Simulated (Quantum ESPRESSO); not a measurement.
A calculation with Quantum ESPRESSO 7.5 of TiFe (ASE script, Cartesian positions):

File run.py:

```python
import numpy as np
from ase.calculators.espresso import Espresso, EspressoProfile
from ase.io import read

atoms = read('TiFe.xyz')
atoms.set_initial_magnetic_moments([3.0, 1.0])

input_data = {
    'control': {'calculation': 'scf', 'prefix': 'pwscf', 'outdir': './tmp', 'tprnfor': True, 'tstress': True, 'disk_io': 'nowf'},
    'system': {'ecutwfc': 56.0, 'ecutrho': 448.0, 'nbnd': 24, 'occupations': 'smearing', 'smearing': 'fd', 'degauss': 0.00367493, 'nspin': 2},
    'electrons': {'conv_thr': 4e-10, 'electron_maxstep': 120, 'mixing_beta': 0.3},
}
pseudopotentials = {'Fe': 'fe_pbesol_v1.5.uspp.F.UPF', 'Ti': 'ti_pbesol_v1.4.uspp.F.UPF'}
profile = EspressoProfile(command='mpirun -n 2 pw.x -nk 2', pseudo_dir='pseudo')
dft = Espresso(profile=profile, input_data=input_data, pseudopotentials=pseudopotentials, kpts=(9, 9, 9), koffset=(0, 0, 0))
atoms.calc = dft

print(f'energy {atoms.get_potential_energy():.8f} eV')
print('forces (eV/A)')
print(np.round(atoms.get_forces(), 6))
print('stress (eV/A^3, Voigt)')
print(np.round(atoms.get_stress(), 8))
print(f'Fermi level {dft.get_fermi_level():.4f} eV')
```

TiFe.xyz

```xyz
2
Lattice="2.9760000000 0.0000000000 0.0000000000 0.0000000000 2.9760000000 0.0000000000 0.0000000000 0.0000000000 2.9760000000" Properties=species:S:1:pos:R:3 pbc="T T T"
Fe     0.0000000000      0.0000000000      0.0000000000
Ti     1.4880000000      1.4880000000      1.4880000000
```

Potentials or basis: GBRV 1.5 PBEsol.

The run is started by

```sh
$ OMP_NUM_THREADS=1 python run.py
```

Problem. Write the same calculation in another form: native input, structure typed inline.

Solution. As run:

Contents of pw.in:

```
&CONTROL
  calculation = 'scf'
  prefix = 'pwscf'
  outdir = './tmp'
  pseudo_dir = './pseudo'
  tprnfor = .true.
  tstress = .true.
  disk_io = 'low'
/
&SYSTEM
  ibrav = 0
  nat = 2
  ntyp = 2
  ecutwfc = 56
  ecutrho = 448
  nbnd = 24
  occupations = 'smearing'
  smearing = 'fd'
  degauss = 0.00367493
  nspin = 2
  starting_magnetization(1) = 0.1875
  starting_magnetization(2) = 0.0833
/
&ELECTRONS
  conv_thr = 4d-10
  electron_maxstep = 120
  mixing_beta = 0.3
/
ATOMIC_SPECIES
Fe    55.8450 fe_pbesol_v1.5.uspp.F.UPF
Ti    47.8670 ti_pbesol_v1.4.uspp.F.UPF
CELL_PARAMETERS angstrom
   2.9760000000    0.0000000000    0.0000000000
   0.0000000000    2.9760000000    0.0000000000
   0.0000000000    0.0000000000    2.9760000000
ATOMIC_POSITIONS crystal
Fe     0.0000000000    0.0000000000    0.0000000000
Ti     0.5000000000    0.5000000000    0.5000000000
K_POINTS automatic
9 9 9 0 0 0
```

pp_density.in

```
&INPUTPP
  prefix = 'pwscf'
  outdir = './tmp'
  filplot = 'density.dat'
  plot_num = 0
/
&PLOT
  nfile = 1
  filepp(1) = 'density.dat'
  iflag = 3
  output_format = 6
  fileout = 'density.cube'
/
```

pp_potential.in

```
&INPUTPP
  prefix = 'pwscf'
  outdir = './tmp'
  filplot = 'potential.dat'
  plot_num = 11
/
&PLOT
  nfile = 1
  filepp(1) = 'potential.dat'
  iflag = 3
  output_format = 6
  fileout = 'potential.cube'
/
```

Contents of pp_spin.in:

```
&INPUTPP
  prefix = 'pwscf'
  outdir = './tmp'
  filplot = 'spin.dat'
  plot_num = 6
/
&PLOT
  nfile = 1
  filepp(1) = 'spin.dat'
  iflag = 3
  output_format = 6
  fileout = 'spin.cube'
/
```

Potentials or basis: GBRV 1.5 PBEsol.

Launch:

```sh
$ OMP_NUM_THREADS=1 mpirun -n 2 pw.x -nk 2 -in pw.in > pw.out
$ OMP_NUM_THREADS=1 mpirun -n 1 pp.x -in pp_density.in > pp_density.out
$ OMP_NUM_THREADS=1 mpirun -n 1 pp.x -in pp_potential.in > pp_potential.out
$ OMP_NUM_THREADS=1 mpirun -n 1 pp.x -in pp_spin.in > pp_spin.out
```

Both were run:

|  | ASE script, Cartesian positions | native input, structure typed inline |
| --- | --- | --- |
| Pressure | -11.3 GPa | -11.3 GPa |
| Band gap on the k mesh | none (metal or under the smearing width) | none (metal or under the smearing width) |
| Net moment | 0.00 μB per cell | 0.00 μB per cell |
| Absolute moment | 0.00 μB per cell | 0.00 μB per cell |
| Valence electrons inside the program's atomic spheres | Fe 14.74; Ti 10.02 | Fe 14.74; Ti 10.02 |

Keys that steer only the numerical path or the files written may differ.

Caveat: the starting moments collapsed, and a magnetic state may lie lower.

Of two timed runs behind this (PBEsol single point; inputs of 2 atoms), the shorter took 53 s of wall time and the longer 55 s, on 2 MPI ranks of Arm Neoverse V2. The hosts were shared with other jobs, which can slow a run.
